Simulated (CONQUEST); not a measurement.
An input for CONQUEST 1.3 (SnSb):

Conquest_input

```
IO.Title SnSb
IO.Coordinates coords.dat
IO.FractionalAtomicCoords T
IO.Iprint 2
IO.Iprint_init 1
General.NumberOfSpecies 2
General.PseudopotentialType hamann
General.DistanceUnits A
General.FunctionalType 1
General.DifferentFunctional T
General.DFT_D2 T
AtomMove.TypeOfRun static
AtomMove.FullStress T
Grid.PointsAlongX 36
Grid.PointsAlongY 36
Grid.PointsAlongZ 48
DM.SolutionMethod diagon
Diag.MPMesh T
Diag.GammaCentred T
Diag.MPMeshX 3
Diag.MPMeshY 3
Diag.MPMeshZ 2
Diag.kT 0.00099223
minE.SCTolerance 1e-6
SC.MaxIters 100
IO.AtomChargeOutput T
SC.MaxPulay 3
%block ChemicalSpeciesLabel
1 121.750 Sb
2 118.710 Sn
%endblock
```

File coords.dat:

```
    4.2759821908     0.0000000000     0.0000000000
    0.0000000000     4.2759821908     0.0000000000
    0.0000000000     0.0000000000     6.0471520063
4
  0.0000000000   0.0000000000   0.5000000000 1 T T T
  0.5000000000   0.5000000000   0.0000000000 1 T T T
  0.0000000000   0.0000000000   0.0000000000 2 T T T
  0.5000000000   0.5000000000   0.5000000000 2 T T T
```

Potentials or basis: PseudoDojo NC LDA, SZP, grid of 36 × 36 × 48 points.

Command:

```sh
$ Conquest
```

Question: What does the program do with it?

Answer: The run stopped without a result. It printed:

Output:

```text
Simulation cell dimensions:     4.2760 A  x     4.2760 A  x     6.0472 A

      Atomic coordinates (A )
         Atom         X         Y         Z  Species
            1    0.0000    0.0000    5.7137        1
            2    4.0402    4.0402    0.0000        1
            3    0.0000    0.0000    0.0000        2
            4    4.0402    4.0402    5.7137        2

         Monkhorst-Pack mesh:   3 x   3 x   2 gamma-centred
[... 18 lines left out ...]
    --------------------------------------------------------
    |   #  mass (au)  Charge (e)  SF Rad (A )  NSF  Label  |
    --------------------------------------------------------
    |   1    121.750      15.000        4.031   14  Sb     |
    |   2    118.710      14.000        4.157   14  Sn     |
    --------------------------------------------------------
          SCF tolerance:                 0.00000100
          SCF iterations:               100

  Error in process    1
  DFT-D2 only compatible with PBE and rPBE

MPI_ABORT
```

The LDA-PZ+D2 equation of state behind this lasted 0.46 s of wall time on one thread of AMD EPYC 9B45 (Zen 5). The host was shared with other jobs, which can slow a run.
